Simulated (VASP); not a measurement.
# EuS (Fm-3m) in VASP: further runs

Aim: see how the results for EuS move with the level of theory and the settings. Levels: PBEsol, RPBE. Tasks: band structure.

All numbers are computed with VASP 6.6.1; they aren't measurements. Logs are shortened: lines on timing, memory, paths and dates and some standing lists are left out, and cuts for length are marked.

**Experimental background.**

From “Crystal-field mediated electronic transitions of EuS up to 35 GPa”, 2022, pmc:8786971, for a powder of EuS at 300 K: band gap 1.72 eV (optical).

How close the calculation comes is told below.

**1. The crystal as given**

The structure is cubic, space group Fm-3m (No. 225). The conventional cell has a = 5.957 Å, b = 5.957 Å, c = 5.957 Å, α = 90.00°, β = 90.00°, γ = 90.00°. Around Eu (site symmetry m-3m) lie 6 S at 2.98 Å. S (site symmetry m-3m) has 6 Eu at 2.98 Å as nearest neighbours.

**2. Band structure, PBEsol, collinear spin, ferromagnetic start, spin-orbit coupling**

The input, INCAR:

```
SYSTEM = EuS
PREC = Accurate ; ENCUT = 520
EDIFF = 1E-6 ; ISMEAR = -1
SIGMA = 0.05 ; LREAL = .FALSE.
LASPH = .TRUE. ; NELM = 100
ALGO = Normal ; ISIF = 2
LWAVE = .FALSE. ; LCHARG = .FALSE.
MAGMOM = 4.95 4.95 0 0 0 0 ; LORBIT = 11
LSORBIT = .TRUE. ; GGA_COMPAT = .FALSE.
LORBMOM = .TRUE. ; LMAXMIX = 6
GGA = PS
```

The input, KPOINTS:

```
regular mesh
0
G
  6 6 6
  0 0 0
```

The input, POSCAR:

```
EuS
1.0
    0.0000000000      2.9785000000      2.9785000000
    2.9785000000      0.0000000000      2.9785000000
    2.9785000000      2.9785000000      0.0000000000
Eu S
1 1
Direct
    0.0000000000      0.0000000000      0.0000000000
    0.5000000000      0.5000000000      0.5000000000
```

The input, KPOINTS_OPT:

```
path GXWKGLUWLK,UX
15
line-mode
reciprocal
 0.0000000000  0.0000000000  0.0000000000  G
 0.5000000000  0.0000000000  0.5000000000  X

 0.5000000000  0.0000000000  0.5000000000  X
 0.5000000000  0.2500000000  0.7500000000  W

 0.5000000000  0.2500000000  0.7500000000  W
 0.3750000000  0.3750000000  0.7500000000  K

 0.3750000000  0.3750000000  0.7500000000  K
 0.0000000000  0.0000000000  0.0000000000  G

 0.0000000000  0.0000000000  0.0000000000  G
 0.5000000000  0.5000000000  0.5000000000  L

 0.5000000000  0.5000000000  0.5000000000  L
 0.6250000000  0.2500000000  0.6250000000  U

 0.6250000000  0.2500000000  0.6250000000  U
 0.5000000000  0.2500000000  0.7500000000  W

 0.5000000000  0.2500000000  0.7500000000  W
 0.5000000000  0.5000000000  0.5000000000  L

 0.5000000000  0.5000000000  0.5000000000  L
 0.3750000000  0.3750000000  0.7500000000  K

 0.6250000000  0.2500000000  0.6250000000  U
 0.5000000000  0.0000000000  0.5000000000  X
```

Potentials or basis: VASP PAW PBE potentials, release 64 (Eu, S).

Started as:

```bash
cat potpaw_PBE.64/Eu/POTCAR potpaw_PBE.64/S/POTCAR > POTCAR
mpirun -np 1 vasp_ncl > vasp.out
```

OUTCAR:

```text
SYSTEM = EuS
   PREC = Accurate
   ENCUT = 520
   EDIFF = 1E-6
   ISMEAR = -1
   LREAL = .FALSE.
   LASPH = .TRUE.
   NELM = 100
   ISIF = 2
   LORBIT = 11
   LSORBIT = .TRUE.
   GGA = PS

 ion  position               nearest neighbor table
   1  0.000  0.000  0.000-   2 2.98   2 2.98   2 2.98   2 2.98   2 2.98   2 2.98
   2  0.500  0.500  0.500-   1 2.98   1 2.98   1 2.98   1 2.98   1 2.98   1 2.98

  LATTYP: Found a face centered cubic cell.
 ALAT       =     5.9570000000

  Lattice vectors:

 A1 = (   0.0000000000,   2.9785000000,   2.9785000000)
 A2 = (   2.9785000000,   0.0000000000,   2.9785000000)
 A3 = (   2.9785000000,   2.9785000000,   0.0000000000)

Analysis of symmetry for initial positions (statically):
=====================================================================
 Subroutine PRICEL returns:
 Original cell was already a primitive cell.

 Routine SETGRP: Setting up the symmetry group for a
 face centered cubic supercell.

 Subroutine GETGRP returns: Found 48 space group operations
 (whereof 48 operations were pure point group operations)
 out of a pool of 48 trial point group operations.

The static configuration has the point symmetry O_h .

Analysis of symmetry for dynamics (positions and initial velocities):
=====================================================================
 Subroutine PRICEL returns:
 Original cell was already a primitive cell.

 Routine SETGRP: Setting up the symmetry group for a
 face centered cubic supercell.

 Subroutine GETGRP returns: Found 48 space group operations
 (whereof 48 operations were pure point group operations)
 out of a pool of 48 trial point group operations.

The dynamic configuration has the point symmetry O_h .

Analysis of structural, dynamic, and magnetic symmetry:
=====================================================================
 Subroutine PRICEL returns:
 Original cell was already a primitive cell.
[... 1075 lines left out ...]
      0.00000      0.00000      0.00000        -0.000000      0.000000     -0.000000
      2.97850      2.97850      2.97850         0.000000     -0.000000      0.000000
 -----------------------------------------------------------------------------------
    total drift:                                0.000000     -0.000000     -0.000000

  FREE ENERGIE OF THE ION-ELECTRON SYSTEM (eV)
  ---------------------------------------------------
  free  energy   TOTEN  =       -21.0477047302 eV

  energy  without entropy=      -21.0350730711  energy(sigma->0) =      -21.04138890

 orbital moment (x)

 # of ion     p       d       f       tot
 ------------------------------------------------
  1        -0.009  -0.001  -0.187  -0.198
  2         0.001   0.000   0.000   0.001
 ------------------------------------------------
           -0.008  -0.001  -0.187  -0.197

 orbital moment (y)

 # of ion     p       d       f       tot
 ------------------------------------------------
  1        -0.009  -0.001  -0.187  -0.198
  2         0.001   0.000   0.000   0.001
 ------------------------------------------------
           -0.008  -0.001  -0.187  -0.197

 orbital moment (z)

 # of ion     p       d       f       tot
 ------------------------------------------------
  1         0.000  -0.000  -0.000  -0.000
  2         0.000   0.000   0.000   0.000
 ------------------------------------------------
            0.000  -0.000  -0.000  -0.000

 Spin-Orbit-Coupling matrix elements

 Ion:    1  E_soc:     -1.1367953
 l=   1
     0.0000000    -0.1511792    -0.1512416
    -0.1511792     0.0000000    -0.1511792
    -0.1512416    -0.1511792     0.0000000
 l=   2
     0.0000000    -0.0001044     0.0000000    -0.0001044    -0.0005838
    -0.0001044     0.0000000    -0.0003694    -0.0000878    -0.0001243
     0.0000000    -0.0003694     0.0000000    -0.0003694     0.0000000
    -0.0001044    -0.0000878    -0.0003694     0.0000000    -0.0001243
    -0.0005838    -0.0001243     0.0000000    -0.0001243     0.0000000
 l=   3
     0.0000000    -0.0032005     0.0000000     0.0000000     0.0000000    -0.0033856    -0.0309168
    -0.0032005     0.0000000    -0.0056719     0.0000000    -0.0056719    -0.0138987    -0.0032005
     0.0000000    -0.0056719     0.0000000    -0.0144301    -0.0034875    -0.0056254     0.0000000
     0.0000000     0.0000000    -0.0144301     0.0000000    -0.0144301     0.0000000     0.0000000
     0.0000000    -0.0056719    -0.0034875    -0.0144301     0.0000000    -0.0056254     0.0000000
    -0.0033856    -0.0138987    -0.0056254     0.0000000    -0.0056254     0.0000000    -0.0033856
    -0.0309168    -0.0032005     0.0000000     0.0000000     0.0000000    -0.0033856     0.0000000

 Ion:    2  E_soc:     -0.0024278
 l=   1
     0.0000000    -0.0003948    -0.0004244
    -0.0003948     0.0000000    -0.0003948
    -0.0004244    -0.0003948     0.0000000
 l=   2
     0.0000000     0.0000000     0.0000000     0.0000000     0.0000000
     0.0000000     0.0000000     0.0000000     0.0000000     0.0000000
     0.0000000     0.0000000     0.0000000     0.0000000     0.0000000
     0.0000000     0.0000000     0.0000000     0.0000000     0.0000000
     0.0000000     0.0000000     0.0000000     0.0000000     0.0000000
 l=   3
     0.0000000     0.0000000     0.0000000     0.0000000     0.0000000     0.0000000     0.0000000
     0.0000000     0.0000000     0.0000000     0.0000000     0.0000000     0.0000000     0.0000000
     0.0000000     0.0000000     0.0000000     0.0000000     0.0000000     0.0000000     0.0000000
     0.0000000     0.0000000     0.0000000     0.0000000     0.0000000     0.0000000     0.0000000
     0.0000000     0.0000000     0.0000000     0.0000000     0.0000000     0.0000000     0.0000000
     0.0000000     0.0000000     0.0000000     0.0000000     0.0000000     0.0000000     0.0000000
     0.0000000     0.0000000     0.0000000     0.0000000     0.0000000     0.0000000     0.0000000

 total charge

# of ion       s       p       d       f       tot
--------------------------------------------------
    1        2.023   5.760   0.318   6.630  14.731
    2        1.311   2.399   0.000   0.000   3.710
--------------------------------------------------
tot          3.334   8.159   0.318   6.630  18.441

 magnetization (x)

# of ion       s       p       d       f       tot
--------------------------------------------------
    1       -0.008  -0.067   0.065   4.638   4.627
    2       -0.005  -0.046   0.000   0.000  -0.050
--------------------------------------------------
tot         -0.013  -0.113   0.065   4.638   4.577

 magnetization (y)

# of ion       s       p       d       f       tot
--------------------------------------------------
    1       -0.008  -0.067   0.065   4.638   4.627
    2       -0.005  -0.046   0.000   0.000  -0.050
--------------------------------------------------
tot         -0.013  -0.113   0.065   4.638   4.577

 magnetization (z)

# of ion       s       p       d       f       tot
--------------------------------------------------
    1        0.000   0.000   0.000   0.000   0.000
    2        0.000   0.000   0.000   0.000   0.000
--------------------------------------------------
tot          0.000   0.000   0.000   0.000   0.000
```

OSZICAR:

```text
N       E                     dE             d eps       ncg     rms          rms(c)
DAV:   1     0.192388500413E+03    0.19239E+03   -0.80906E+03  6154   0.553E+03
DAV:   2     0.385520808038E+02   -0.15384E+03   -0.13023E+03  6416   0.487E+02
DAV:   3    -0.118750160862E+02   -0.50427E+02   -0.48071E+02  7140   0.244E+02
DAV:   4    -0.180104673536E+02   -0.61355E+01   -0.60857E+01  8550   0.794E+01
DAV:   5    -0.187122597620E+02   -0.70179E+00   -0.69958E+00  8854   0.265E+01    0.469E+01
DAV:   6    -0.217180964084E+02   -0.30058E+01   -0.30435E+00  7322   0.367E+01    0.308E+01
DAV:   7    -0.211796705772E+02    0.53843E+00   -0.35785E+00  7596   0.403E+01    0.174E+01
DAV:   8    -0.212185106849E+02   -0.38840E-01   -0.41549E+00  7168   0.497E+01    0.140E+01
DAV:   9    -0.210321212448E+02    0.18639E+00   -0.11494E+00  7544   0.303E+01    0.468E+00
DAV:  10    -0.210465966256E+02   -0.14475E-01   -0.18332E-01  9136   0.691E+00    0.356E+00
[... 69 further cycles ...]
DAV:   9     0.372111674255E+05   -0.81248E-02     1672
DAV:  10     0.372111644800E+05   -0.29455E-02     1840
DAV:  11     0.372111638850E+05   -0.59501E-03     1680
DAV:  12     0.372111636350E+05   -0.25003E-03     1848
DAV:  13     0.372111635634E+05   -0.71564E-04     1576
DAV:  14     0.372111635325E+05   -0.30928E-04     1488
DAV:  15     0.372111635212E+05   -0.11277E-04     1224
DAV:  16     0.372111635169E+05   -0.43524E-05     1152
DAV:  17     0.372111635154E+05   -0.14718E-05     1080
DAV:  18     0.372111635148E+05   -0.59795E-06     1008
```

stdout:

```text
POSCAR found type information on POSCAR EuS
 POSCAR found :  2 types and       2 ions
 scaLAPACK will be used
 -----------------------------------------------------------------------------
|                                                                             |
|                                                                             |
|     You enforced a specific xc type in the INCAR file but a different       |
|     I HOPE YOU KNOW WHAT YOU ARE DOING!                                     |
|                                                                             |
 -----------------------------------------------------------------------------

 LDA part: xc-table for (Slater+PW92), standard interpolation
 POSCAR, INCAR and KPOINTS ok, starting setup
 FFT: planning ... GRIDC
 FFT: planning ... GRID_SOFT
 FFT: planning ... GRID
 WAVECAR not read
 entering main loop
 Start KPOINTS_OPT (optional k-point list driver)
k-point batch [1-68\150]
k-point batch [69-136\150]
k-point batch [137-150\150]
```

Wall time 15 min (1 thread of AMD EPYC 9R45 (Zen 5), shared host); peak memory 0.47 GiB.

What came out:

```
Free energy                                           : -21.0477 eV
Pressure                                              : -5.9 GPa
Net moment                                            : 6.91 μB per cell
Valence electrons inside the program's atomic spheres : Eu 14.73; S 3.71
```

Moments on the atoms (μB; x, y, z):
```
Eu   4.63  4.63  0.00
S   -0.05 -0.05  0.00
```

Caveat: the PAW data sets were made with another functional, which shifts forces and pressure a little; a cell with one magnetic atom can't hold antiferromagnetic order, which such compounds often take; without U or exact exchange the f levels are misplaced, which can close gaps and shift moments and volumes.

**3. Band structure, RPBE, collinear spin, ferromagnetic start**

POSCAR is that of step 2.

The input, INCAR.step1:

```
PREC = Accurate
ENCUT = 520
EDIFF = 1E-6
ISMEAR = -1
SIGMA = 0.05
LREAL = False
LASPH = True
NELM = 150
ALGO = Normal
ISIF = 2
LWAVE = False
LCHARG = True
ISPIN = 2
MAGMOM = 7 0
LORBIT = 11
LMAXMIX = 6
GGA = RP
NBANDS = 22
```

The input, KPOINTS.step1:

```
Automatic mesh
0
Gamma
  8 8 8
```

The input, INCAR.step2:

```
PREC = Accurate
ENCUT = 520
EDIFF = 1E-6
ISMEAR = 0
SIGMA = 0.05
LREAL = False
LASPH = True
NELM = 150
ALGO = Normal
ISIF = 2
LWAVE = False
LCHARG = False
ISPIN = 2
MAGMOM = 7 0
LORBIT = 11
LMAXMIX = 6
GGA = RP
NBANDS = 22
ICHARG = 11
```

The input, KPOINTS.step2:

```
path GXWKGLUWLK,UX
20
line-mode
reciprocal
 0.0000000000  0.0000000000  0.0000000000  G
 0.5000000000  0.0000000000  0.5000000000  X

 0.5000000000  0.0000000000  0.5000000000  X
 0.5000000000  0.2500000000  0.7500000000  W

 0.5000000000  0.2500000000  0.7500000000  W
 0.3750000000  0.3750000000  0.7500000000  K

 0.3750000000  0.3750000000  0.7500000000  K
 0.0000000000  0.0000000000  0.0000000000  G

 0.0000000000  0.0000000000  0.0000000000  G
 0.5000000000  0.5000000000  0.5000000000  L

 0.5000000000  0.5000000000  0.5000000000  L
 0.6250000000  0.2500000000  0.6250000000  U

 0.6250000000  0.2500000000  0.6250000000  U
 0.5000000000  0.2500000000  0.7500000000  W

 0.5000000000  0.2500000000  0.7500000000  W
 0.5000000000  0.5000000000  0.5000000000  L

 0.5000000000  0.5000000000  0.5000000000  L
 0.3750000000  0.3750000000  0.7500000000  K

 0.6250000000  0.2500000000  0.6250000000  U
 0.5000000000  0.0000000000  0.5000000000  X
```

Potentials or basis: VASP PAW PBE potentials, release 64 (Eu, S).

Started as:

```bash
cat potpaw_PBE.64/Eu/POTCAR potpaw_PBE.64/S/POTCAR > POTCAR
cp INCAR.step1 INCAR
cp KPOINTS.step1 KPOINTS
mpirun -np 1 vasp_std > vasp.out
cp INCAR.step2 INCAR
cp KPOINTS.step2 KPOINTS
mpirun -np 1 vasp_std > vasp.out
```

Wall time 4.5 min (1 thread of AMD EPYC 9R45 (Zen 5), shared host); peak memory 0.46 GiB.

Results (log left out):

```
Band gap along the path : none (metal or under the smearing width)
Net moment              : 6.99 μB per cell
```

Levels at the corners of the path, in eV from the Fermi level:
Spin up:
| point | band 13 | band 14 | band 15 | band 16 | band 17 | band 18 |
| --- | --- | --- | --- | --- | --- | --- |
| Γ | 0.02 | 0.02 | 0.02 | 0.83 | 1.07 | 1.07 |
| X | -0.34 | -0.31 | -0.12 | -0.12 | 3.05 | 3.25 |
| X | -0.34 | -0.31 | -0.12 | -0.12 | 3.05 | 3.25 |
| W | -0.32 | -0.31 | -0.28 | 1.89 | 1.89 | 3.56 |
| W | -0.32 | -0.31 | -0.28 | 1.89 | 1.89 | 3.56 |
| K | -0.34 | -0.30 | -0.24 | 0.78 | 3.62 | 4.02 |
| K | -0.34 | -0.30 | -0.24 | 0.78 | 3.62 | 4.02 |
| Γ | 0.02 | 0.02 | 0.02 | 0.83 | 1.07 | 1.07 |
| Γ | 0.02 | 0.02 | 0.02 | 0.83 | 1.07 | 1.07 |
| L | -0.33 | -0.30 | -0.28 | 2.91 | 3.21 | 3.64 |
| L | -0.33 | -0.30 | -0.28 | 2.91 | 3.21 | 3.64 |
| U | -0.34 | -0.30 | -0.24 | 0.78 | 3.62 | 4.02 |
| U | -0.34 | -0.30 | -0.24 | 0.78 | 3.62 | 4.02 |
| W | -0.32 | -0.31 | -0.28 | 1.89 | 1.89 | 3.56 |
| W | -0.32 | -0.31 | -0.28 | 1.89 | 1.89 | 3.56 |
| L | -0.33 | -0.30 | -0.28 | 2.91 | 3.21 | 3.64 |
| L | -0.33 | -0.30 | -0.28 | 2.91 | 3.21 | 3.64 |
| K | -0.34 | -0.30 | -0.24 | 0.78 | 3.62 | 4.02 |
| U | -0.34 | -0.30 | -0.24 | 0.78 | 3.62 | 4.02 |
| X | -0.34 | -0.31 | -0.12 | -0.12 | 3.05 | 3.25 |
Spin down:
```csv
point,band 5,band 6,band 7,band 8,band 9,band 10,band 11,band 12
Γ,-13.54,-2.70,-2.70,-2.70,1.58,1.89,1.89,1.89
X,-13.21,-3.81,-3.05,-3.05,-0.07,3.92,4.03,4.31
X,-13.21,-3.81,-3.05,-3.05,-0.07,3.92,4.03,4.31
W,-12.97,-4.01,-3.61,-3.61,2.29,2.29,4.19,4.34
W,-12.97,-4.01,-3.61,-3.61,2.29,2.29,4.19,4.34
K,-12.98,-3.99,-3.73,-3.44,1.21,3.81,4.21,4.26
K,-12.98,-3.99,-3.73,-3.44,1.21,3.81,4.21,4.26
Γ,-13.54,-2.70,-2.70,-2.70,1.58,1.89,1.89,1.89
Γ,-13.54,-2.70,-2.70,-2.70,1.58,1.89,1.89,1.89
L,-12.60,-5.15,-3.81,-3.81,2.94,4.09,4.14,4.14
L,-12.60,-5.15,-3.81,-3.81,2.94,4.09,4.14,4.14
U,-12.98,-3.99,-3.73,-3.44,1.21,3.81,4.21,4.26
U,-12.98,-3.99,-3.73,-3.44,1.21,3.81,4.21,4.26
W,-12.97,-4.01,-3.61,-3.61,2.29,2.29,4.19,4.34
W,-12.97,-4.01,-3.61,-3.61,2.29,2.29,4.19,4.34
L,-12.60,-5.15,-3.81,-3.81,2.94,4.09,4.14,4.14
L,-12.60,-5.15,-3.81,-3.81,2.94,4.09,4.14,4.14
K,-12.98,-3.99,-3.73,-3.44,1.21,3.81,4.21,4.26
U,-12.98,-3.99,-3.73,-3.44,1.21,3.81,4.21,4.26
X,-13.21,-3.81,-3.05,-3.05,-0.07,3.92,4.03,4.31
```

Caveat: the log is that of the step along the path at fixed density, whose energy, stress, charges and moments have no meaning; the PAW data sets were made with another functional, which shifts forces and pressure a little; spin-orbit coupling is left out, which moves the levels of the heavy elements; a cell with one magnetic atom can't hold antiferromagnetic order, which such compounds often take; without U or exact exchange the f levels are misplaced, which can close gaps and shift moments and volumes. The state reached can hang on the start; a lower one may exist.

**4. How close it comes**

Step 3. Against the measured gap of EuS, 1.72 eV (optical; 300 K; powder; “Crystal-field mediated electronic transitions of EuS up to 35 GPa”, 2022, pmc:8786971), the calculated 0.00 eV is off by -1.72 eV. So large a miss can be the level of theory's own, or it may mean another phase, state or a wrong row. Spin-orbit coupling on Eu is left out. The value is that of RPBE, without temperature or zero-point motion. Semilocal functionals fall short of measured gaps as a rule. The run's magnetic order (collinear spin, ferromagnetic start) needn't be the measured crystal's.
